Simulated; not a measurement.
YbSi2:

```
Yb Si
1.0
     3.77100    0.00000    0.00000
    -1.88550    3.26578    0.00000
     0.00000    0.00000    4.09800
Yb Si
1 2
Direct
  0.00000 0.00000 0.00000
  0.66667 0.33333 0.50000
  0.33333 0.66667 0.50000
```

Base run:

- Program: an electronic-structure code
- Functional: r2SCAN
- Potentials or basis: all-electron LAPW, scalar-relativistic
- Cutoff: 250 eV
- Density cutoff: 999 eV
- Basis error allowed: 0.002 eV/atom
- k mesh: 8 × 8 × 7
- Occupations: fermi-dirac, width 0.05 eV
- Spin: collinear spin, ferromagnetic start
- Starting moments: [1.0, 0.0, 0.0] μB

Its results: pressure 14.1 GPa.

The run is repeated on the same cell with these changes: functional from r2SCAN to PBEsol; spin from collinear spin, ferromagnetic start to no spin polarisation. What comes out?

Pressure 11.2 GPa.

Several settings changed at once, so the effect can't be laid on one alone.

Caveats: an open f shell can end in a state above the lowest.

Not every run made on this cell is shown here.

Wall times with 3 atoms in the input: PBEsol single point, 2.2 s on 4 threads of AMD EPYC 9R45 (Zen 5); r2SCAN band structure, 31 s on 4 threads of Arm Neoverse V2. This isn't a like-for-like benchmark. The hosts were shared, and the program was a development build.
